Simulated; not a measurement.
## Could NbRh exist in this structure?

Plane-wave DFT with scalar-relativistic PAW potentials. The crystal relaxes under PBE to P4/mmm with a = 2.863 Å, c = 3.874 Å, 15.88 Å³/atom. No spin polarisation.

```xyz
2
Lattice="2.8630 0.0000 0.0000 0.0000 2.8630 0.0000 0.0000 0.0000 3.8736" Properties=species:S:1:pos:R:3 pbc="T T T"
Nb    0.0000    0.0000    0.0000
Rh    1.4315    1.4315    1.9368
```

Test it against the elements, against displacements at the zone centre and against strain.

- Energy over the elements: -0.421 eV/atom (PBE, standard states in the same functional, gases uncorrected)
- Optical modes at Γ: all 3 real, 155 to 218 cm⁻¹ (PBEsol, no gap at this level, so no LO-TO term)
- Least eigenvalue of the elastic tensor: 32 GPa (PBEsol, smearing 0.15 eV on a cell relaxed with it; where the run has no gap this value hangs on mesh and smearing)

It passes all three tests. So it is a local minimum against everything tried and bound against the elements. Modes at other wave vectors, other structures and decomposition into other compounds weren't tested here. The modes and the tensor belong to cells relaxed at their own level (15.35 Å³/atom for the tensor), not to the cell shown; modes and shear constants soften as a cell grows, so the larger cell shown may fail a test that the smaller one passes.

Cost: 7 timed runs behind this took 1 s to 2.8 min of wall time each (median 4.8 s), on 1 to 4 threads of Arm Neoverse V1 or Arm Neoverse V2 (where recorded). Of these: PBE cell relaxation (2 atoms), 47 s on one thread; PBEsol phonon run, 1.9 min on one thread; PBEsol elastic-constant run (2 atoms), 2.8 min on one thread. Each time covers all that its run computed. Some hosts were shared, and the program was a development build.
